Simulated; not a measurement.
## KZnP3O9: Field gradients at the nuclei

The cell is a computed structure from the Materials Project (it need not be an observed phase).

Space group P-6c2 (No. 188); a = 6.6913, c = 10.0097 Å, γ = 120.00°.

```csv
site,Wyckoff,site symmetry,x,y,z
K,2a,3.2,0.0000,0.0000,0.0000
Zn,2e,3.2,0.6667,0.3333,0.0000
P,6k,m..,0.3910,0.4407,0.2500
O11,12l,1,0.9284,0.5927,0.1212
O23,6k,m..,0.1428,0.4284,0.2500
```

One atom of each set is listed.

Level of theory: DFT, PBE, plane waves and PAW, scalar-relativistic, 420 eV cutoff, Γ-centred 4×4×3 k-points, Fermi–Dirac smearing 0.02 eV.

C_Q = eQV_zz/h, which is 24.18 MHz for Q = 1 b and V_zz = 10²¹ V/m²; η = (V_xx − V_yy)/V_zz.

39K: I = 3/2, Q = 60.30 mb; Zn-67: I = 5/2, Q = 122.0 mb; 17O: I = 5/2, Q = -25.58 mb. Nuclear quadrupole moments: year-2017 set (Pyykkö).

```
site  atoms                                                    first shell  V_xx, V_yy, V_zz (10²¹ V/m²)     η  C_Q (MHz)
   K      2                                                  6 O at 2.80 Å            -1.09, -1.09, 2.17  0.00       3.17
  Zn      2                                                  6 O at 2.12 Å             0.44, 0.44, -0.89  0.00      -2.62
   P      6                                             4 O at 1.50–1.62 Å             0.34, 6.78, -7.12  0.91          –
 O11     12  1 P at 1.50 Å, 1 Zn at 2.12 Å, angle 138°; also 1 K at 2.80 Å            -2.88, -6.69, 9.57  0.40      -5.92
 O23      6                                 2 P at 1.61–1.62 Å, angle 137°          -3.88, -10.22, 14.10  0.45      -8.72
```

An axis of threefold or higher order runs through K and Zn, so V_zz lies along it and η is zero. At O11 V_zz points along the shorter of its two bonds, to P (within 6°). At O23 V_zz runs parallel to the line that joins its two neighbours (within 1°).

P has no stable isotope with a ground-state quadrupole moment in the table, so no C_Q is given.

The largest force is 0.3 eV/Å, so the atoms aren't at the calculated equilibrium and relaxing them would move these values.

The run behind this (28 atoms in its input) took 37 s (wall time) on one thread of Intel Xeon Platinum 8375C (Ice Lake). Launch command: `dft run input.yaml --threads 1 --pin off --max-ram 2560MiB --backend cpu --events-out ev --progress --plain --runs-dir out`. The host was shared, so the time is rough. The program was a development build.
